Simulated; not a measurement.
NaCoO$_{2}$: computed DOS

```xyz
4
Lattice="1.4407 0.8318 5.1467 -1.4407 0.8318 5.1467 0.0000 -1.6636 5.1467" Properties=species:S:1:pos:R:3 pbc="T T T"
Na    0.0000    0.0000    0.0000
Co    0.0000    0.0000    7.7200
O     0.0000    0.0000    3.5603
O     0.0000    0.0000   11.8796
```

The cell is the one relaxed in the Materials Project (mp-18921), not relaxed further here; entries there can be hypothetical.

Level of theory: DFT, r2SCAN, all-electron LAPW, scalar-relativistic.

The runs use a Γ-centred 11×11×11 k mesh, Fermi–Dirac smearing of 0.01 eV, basis error target 0.5 meV/atom, no spin polarisation.

Which of the resolved shells contributes most in the top eV of the valence band?

Co 3d, with 83 % of all states there; O 2p follows with 16 %.

Where is the centre of the filled Co 3d states between -13 eV and the top of the filled states?

-1.86 eV from the valence-band top.

Tabulate the density of states.

States per eV and cell, averaged over 0.6 eV, from -6.9 to 6.7 eV, with energies (bin centres) from the valence-band top; empty bins are left out. The partial columns, the largest 3 alone, are projections on Löwdin-orthogonalised atomic shells (those that the program's projection atoms carry: the occupied ones and, for some elements, an empty d or f shell; other empty shells have no column), summed over atoms of an element. Weights on diffuse s and p shells depend on that basis and aren't pure angular character.
```tsv
E (eV)	total	O 2p	Co 3d	Na 3s
-6.7	0.82	0.58	0.14	0.01
-6.1	2.33	1.66	0.45	0.07
-5.5	3.43	2.68	0.53	0.04
-4.9	1.97	1.35	0.56	0.02
-4.3	4.13	2.92	1.09	0.02
-3.7	2.38	1.86	0.45	0.01
-3.1	2.56	2.15	0.33	0.02
-2.5	1.86	1.64	0.16	0.02
-1.9	0.52	0.49	0.02	0.00
-1.3	0.54	0.06	0.48	0.00
-0.7	6.38	0.84	5.46	0.01
-0.1	3.08	0.66	2.37	0.02
1.7	0.28	0.05	0.20	0.01
2.3	4.95	1.39	3.29	0.05
2.9	1.43	0.54	0.88	0.00
5.3	0.04	0.00	0.00	0.02
5.9	0.11	0.01	0.00	0.06
6.5	0.20	0.03	0.00	0.11
```

Run time: the run behind this (4 atoms in its input) took 59 s of wall time on one thread (processor not recorded). The program was a development build.
